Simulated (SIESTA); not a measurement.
Runs of SIESTA 5.4.2 on TiS2. It takes space group P-3m1 (No. 164, trigonal). Conventional cell: a = 3.412 Å, b = 3.412 Å, c = 5.695 Å, α = 90.00°, β = 90.00°, γ = 120.00°. Ti (site symmetry -3m) is surrounded by 6 S at 2.43 Å. S (site symmetry 3m) is surrounded by 3 Ti at 2.43 Å. 

| task | level | potentials or basis | k mesh | wannier functions | bands left out below | projections | wannier mesh | gap on the mesh (eV) | pressure (GPa) | V0 of scaled cells (Å³/atom) | B0 (GPa) | largest force (eV/Å) |
| --- | --- | --- | --- | --- | --- | --- | --- | --- | --- | --- | --- | --- |
| single point | PBEsol | PseudoDojo 0.4 standard (PBEsol files), DZP (energy shift 0.003 Ry; two zetas on semicore shells) | 9 × 9 × 5 | - | - | - | - | none | -2.8 | - | - | 0.04 |
| equation of state | PBEsol | PseudoDojo 0.4 standard (PBEsol files), DZP (energy shift 0.003 Ry; two zetas on semicore shells) | 9 × 9 × 5 | - | - | - | - | - | - | (a) | (b) | - |
| equation of state | LDA | PseudoDojo 0.4 standard (LDA files), DZP (energy shift 0.003 Ry; two zetas on semicore shells) | 9 × 9 × 5 | - | - | - | - | - | - | 18.12 | 112 | - |
| Wannier functions | PBE | PseudoDojo 0.4 standard (PBE files), DZP (energy shift 0.003 Ry; two zetas on semicore shells) | 7 × 7 × 4 | 12 | 0 | ["Ti:s", "Ti:p", "S:s", "S:p"] | 5 × 5 × 3 | none | 1.1 | - | - | 0.10 |

Alike in all rows: no spin polarisation; cell as given; smearing fermi-dirac 0.05 eV; grid cutoff 800 Ry; energy shift 0.003 Ry.

Q: Fill in the values left out.

A: (a) 18.60; (b) 105.

Caveats: the basis of atomic orbitals isn't converged, which shifts pressures, moduli and gaps; the cell was scaled at fixed shape and fractional positions, which overstates the stiffness of a crystal with free parameters, most of all of layers and chains (some runs); the cell is metallic, so the lowest bands form no isolated group (some runs).

A gap of «none» marks a metal or a gap under the smearing width.

Cost: 4 timed runs behind this (inputs of 3 atoms) took 56 s to 15 min of wall time each, on one thread of various Arm Neoverse and Intel Xeon processors. Of these: PBEsol single point, 56 s; PBEsol equation of state, 5.7 min; LDA equation of state, 15 min. The times give a sense of scale, and aren't a controlled comparison. The hosts were shared with other jobs.
